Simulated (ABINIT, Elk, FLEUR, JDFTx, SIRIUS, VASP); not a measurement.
TaN: equilibrium volume by level of theory

The structure is cubic, space group Fm-3m (No. 225). The conventional cell has a = 4.423 Å, b = 4.423 Å, c = 4.423 Å, α = 90.00°, β = 90.00°, γ = 90.00°. Around Ta (site symmetry m-3m) lie 6 N at 2.21 Å. Around N (site symmetry m-3m) lie 6 Ta at 2.21 Å.

The cell comes from a database or a generator and needn't be the stable form of this composition.

| rung | level | program and potentials | cutoff (eV) | k mesh | smearing | task | equilibrium volume (Å³/atom) | notes |
| --- | --- | --- | --- | --- | --- | --- | --- | --- |
| LDA | LDA | ABINIT, PseudoDojo NC SR LDA v0.4.1 standard | 1143 | 8 × 8 × 8 | fermi-dirac 0.05 | relaxation of cell and atoms | 10.20 | 9 valence electrons an atom on average |
| LDA | LDA | Elk, all-electron APW+lo, large basis | - | 10 × 10 × 10 | fermi-dirac 0.05 | equation of state | 10.27 | - |
| LDA | LDA | FLEUR, all-electron, FLAPW | - | 10 × 10 × 10 | fermi-dirac 0.05 | equation of state | 10.27 | fit through 5 volumes |
| GGA | PBE | ABINIT, PseudoDojo NC SR PBE v0.4.1 standard | 1143 | 8 × 8 × 8 | fermi-dirac 0.05 | relaxation of cell and atoms | 10.77 | 9 valence electrons an atom on average |
| GGA + dispersion | PBE+D3(BJ) | VASP, PBE PAW files N, Ta_pv, 600 eV | 600 | 8 × 8 × 8 | fermi-dirac 0.05 | relaxation of cell and atoms | 10.57 | 8 valence electrons an atom on average |
| GGA | PBEsol | JDFTx, PseudoDojo-SR-PBEsol-0.4.1-standard with smoothed tails | 1143 | 10 × 10 × 10 | fermi-dirac 0.05 | equation of state | 10.46 | - |
| GGA | PBEsol | SIRIUS, PseudoDojo 0.4.1 PBEsol standard (scalar relativistic) | 1152 | 10 × 10 × 10 | fermi-dirac 0.05 | equation of state | 10.45 | - |
| meta-GGA | r2SCAN | VASP, PBE PAW files N, Ta_pv, 600 eV | 600 | 8 × 8 × 8 | fermi-dirac 0.05 | relaxation of cell and atoms | 10.69 | potentials made for PBE; 8 valence electrons an atom on average |

All rows: no spin polarisation. Smearing widths are in eV. For a metal such meshes aren't converged. Meshes differ between rows, which moves values too. Meshes are those of the run's cell of 2 atoms unless a note names another. Relaxations start from the cell shown or near it and stop with a little pressure left. Runs on faulty files, with rough fits or with known faults for this quantity aren't shown. No row holds spin-orbit coupling.

By rung: LDA 10.20 to 10.27; GGA 10.45 to 10.77; GGA + dispersion 10.57; meta-GGA 10.69 (Å³/atom).

Wall times with 2 atoms in the input: PBE cell relaxation in ABINIT, 22 s on 4 MPI ranks; LDA cell relaxation in ABINIT, 84 s on one thread. They ran on various Arm Neoverse and Intel Xeon processors. Each time covers all that its run computed. The hosts were shared with other jobs.
